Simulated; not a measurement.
A calculation with the unnamed code. Plane-wave DFT: natural occupations of the f shells on orthogonalised atomic orbitals at the end of the run, rising, by spin; atoms or cell relaxed as the task says.

```
cell
1.0
     0.0000   -8.1704    0.0000
     8.1704    0.0000    0.0000
    -4.0852    4.0852    6.9133
Dy Sr Cl F
1 7 8 8
Direct
  0.6491 0.8982 0.7980
  0.1492 0.8985 0.7981
  0.6492 0.3985 0.7981
  0.1494 0.3987 0.7986
  0.6008 0.3497 0.2010
  0.1005 0.3497 0.2010
  0.6008 0.8500 0.2009
  0.1005 0.8500 0.2009
  0.3253 0.5746 0.6450
  0.8200 0.5746 0.6450
  0.3252 0.0694 0.6445
  0.8196 0.0695 0.6445
  0.4300 0.6790 0.3596
  0.9278 0.6770 0.3553
  0.4276 0.1770 0.3550
  0.9298 0.1791 0.3593
  0.2499 0.2491 0.9995
  0.7456 0.2319 0.9910
  0.2500 0.7493 0.9997
  0.7456 0.7573 0.9909
  0.5081 0.9947 0.9905
  0.9828 0.9946 0.9905
  0.5001 0.4992 0.9997
  0.9999 0.4992 0.9998
```

Starting moments (μB): Dy 5; others 0.

| quantity | value |
| --- | --- |
| cell charge | 0 e |
| spin | collinear |
| scf start | searched state |
| lower state search | off |
| functional | PBEsol |
| wave cutoff | 420 eV |
| k mesh | 2, 2, 2 |
| k shift | 0, 0, 0 mesh steps |
| gaussian smearing | 0.02 eV |
| task | relax atoms |

```
hubbard element  hubbard shell  hubbard u eff (eV)
             Dy              f                   6
```

Results:

```tsv
shell atom	shell element	shell spin	shell occupation 1 (e)	shell occupation 2 (e)	shell occupation 3 (e)	shell occupation 4 (e)	shell occupation 5 (e)	shell occupation 6 (e)	shell occupation 7 (e)
1	Dy	up	1	1	1	1	1	1	1
1	Dy	down	0	0	0	0	1	1	1
```

Caveats: open f or d shells may hold a state above the lowest; the supercell is small; a known weakness of the program can leave open 4f or 5f shells on a higher state.

Timing: 5 timed runs behind this took 2.9 to 53 s of wall time each (median 5.3 s), on 8 threads of Intel Xeon Platinum 8488C (Sapphire Rapids). Among them: PBEsol single point (24 atoms), 2.9 s; PBEsol cell relaxation (6 atoms), 5.3 s; PBEsol phonon run, 16 s; PBEsol+U relaxation (24 atoms), 53 s. Launch command: `dft run input.yaml --threads 8 --pin off --max-ram 14336MiB --backend cpu --events-out ev --progress --plain --runs-dir out`. Each time covers all that its run computed. The hosts were shared, so the times are rough. The program was a development build.
